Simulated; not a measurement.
A plane-wave DFT run (scalar-relativistic PAW potentials unless the input names others): input and command.

```yaml
crystal:
  lattice:
    - [0.0, 3.1909722142, 3.1909722142]
    - [3.1909722142, 0.0, 3.1909722142]
    - [3.1909722142, 3.1909722142, 0.0]
  atoms:
    - { symbol: Ag, position: [0.0, 0.0, 0.0] }
    - { symbol: I, position: [0.75, 0.75, 0.75] }
basis:
  ecutwfc: 420
  ecutrho_ratio: 1
kpoints:
  mp_grid: { grid: [8, 8, 8] }
hamiltonian:
  xc: pbe
scf:
  occupations: { method: fixed }
  max_iter: 100
output:
  forces: true
  eigenvalues: true
  stress: true
```

```bash
dft run input.yaml --threads 1 --pin off --max-ram 1228MiB --backend cpu --events-out ev --progress --plain --runs-dir out
```

Abridged log:
```
Pseudopotentials: kind: paw
Pseudopotential: Ag, paw, valence charge 19, recommended cutoff 420 eV (normal)
Pseudopotential: I, paw, valence charge 17, recommended cutoff 420 eV (normal)
Functional definition: PBE
Crystal: 2 atoms, lattice volume = 64.983 Å³
Basis set: ecut = 420 eV, 1243 PW (Γ), exchange–correlation on 48×48×48 points (8 copies of the dense FFT grid, shifted against one another)
Bands: 22, of which v1, the nominal top of the filled ones, is band 18 counted from 1 (17 counted from 0)
Symmetry: 24 space group operations
Space group: F-43m (ITA 216), of the structure as read, at distance tolerance 4.0e-5 Å
k-points: 29 of 512 (time reversal used)
Initial density: superposition of atomic densities (neutral atoms: chi_scale 0, normalization atom), corrected by the library's trained network
Initial wavefunctions: pseudopotential atomic-orbital guess
Functional: x = pbe(κ = 0.804, μ = 0.21951497), c = pbe(β = 0.06672455)
SCF iter   1: F=—  HF=-15104.147094 eV  |F-HF|=—  |Δ(HF+E_count)|=         —  Δρ=1.57e-3  dr2=1.13e-3  ethr=1.77e-3  ⟨swp⟩=5.1  Hψ=2601  notcnv=0  defer=54
SCF iter   2: F=—  HF=-15104.148029 eV  |F-HF|=—  |Δ(HF+E_count)|=   9.36e-4  Δρ=1.01e-3  dr2=3.39e-4  ethr=3.15e-6  ⟨swp⟩=3.0  Hψ=1726  notcnv=0  defer=54
SCF iter   3: F=—  HF=-15104.148256 eV  |F-HF|=—  |Δ(HF+E_count)|=   2.26e-4  Δρ=5.89e-4  dr2=7.88e-5  ethr=9.40e-7  ⟨swp⟩=2.0  Hψ=1222  notcnv=0  defer=54
SCF iter   4: F=—  HF=-15104.148375 eV  |F-HF|=—  |Δ(HF+E_count)|=   1.20e-4  Δρ=3.08e-4  dr2=2.60e-5  ethr=2.19e-7  ⟨swp⟩=2.0  Hψ=1222  notcnv=0  defer=54
SCF iter   5: F=—  HF=-15104.148445 eV  |F-HF|=—  |Δ(HF+E_count)|=   6.95e-5  Δρ=1.02e-4  dr2=3.72e-6  ethr=7.21e-8  ⟨swp⟩=2.0  Hψ=1222  notcnv=0  defer=54
SCF iter   6: F=—  HF=-15104.148450 eV  |F-HF|=—  |Δ(HF+E_count)|=   4.92e-6  Δρ=2.98e-5  dr2=4.25e-7  ethr=1.03e-8  ⟨swp⟩=2.0  Hψ=1160  notcnv=0  defer=54
SCF iter   7: F=-15104.148450 eV  HF=-15104.148450 eV  |F-HF|=2.67e-9  |Δ(HF+E_count)|=   3.03e-7  Δρ=1.71e-6  dr2=5.46e-10  ethr=2.78e-10  ⟨swp⟩=9.4  Hψ=3684  notcnv=0
SCF 1 converged in 7 iterations: F = -15104.148450 eV  dr2 = 5.46e-10
SCF converged after 7 iterations
Free energy (F): -15104.148450 eV
Harris-Foulkes:  -15104.148450 eV  (|F-HF|=2.67e-9)
Internal energy: -15104.148450 eV  (E = F + TS)
E sigma→0 (E₀):  -15104.148450 eV
Fermi energy:    7.613190 eV
--- Forces (eV/Å), atoms counted from 1 ---
  atom   1  Ag     0.00000000     0.00000000     0.00000000
  atom   2  I      0.00000000     0.00000000     0.00000000
--- Stress (GPa, compression-positive) ---
        4.457845       0.000000       0.000000
        0.000000       4.457845       0.000000
        0.000000       0.000000       4.457845
  P = ⅓ Tr σ = 4.4578 GPa (44.578 kbar)
```

Task: What is wrong with this input?

Result: The fault is a density cutoff too low for products of the waves, which reach up to 4 times the waves' cutoff (basis.ecutrho_ratio: not typed → 1, the first being the value of the sound run). Setting it back cures it. The log, from which this was withheld above, says: «Warning: basis.ecutrho_ratio = 1 (ecutrho = 420 eV) is below the records' recommended 1680 eV» «settings of this run that can trade accuracy for cost: basis.ecutrho_ratio < 4. Do not mix this run's numbers with those of runs without the same settings; the input reference describes each key» The run converged all the same, with an energy at zero smearing 114 meV/atom below the reference's, pressure 4.46 GPa, largest force 0.000 eV/Å, gap on the mesh 1.34 eV, so convergence alone doesn't show that an input is right. A reference run on usual settings, whose relaxation ended at this geometry, converged, and the end of its own relaxation has pressure 4.00 GPa, largest force 0.000 eV/Å, gap on the mesh 1.34 eV (its cell was held, or driven to that pressure on purpose).

Time and hardware: of two timed runs behind this (inputs of 2 atoms), the shorter needed 6.1 s of wall time and the longer 60 s, on one thread (processor not recorded). Of these: PBE cell relaxation, 60 s. The program was a development build.
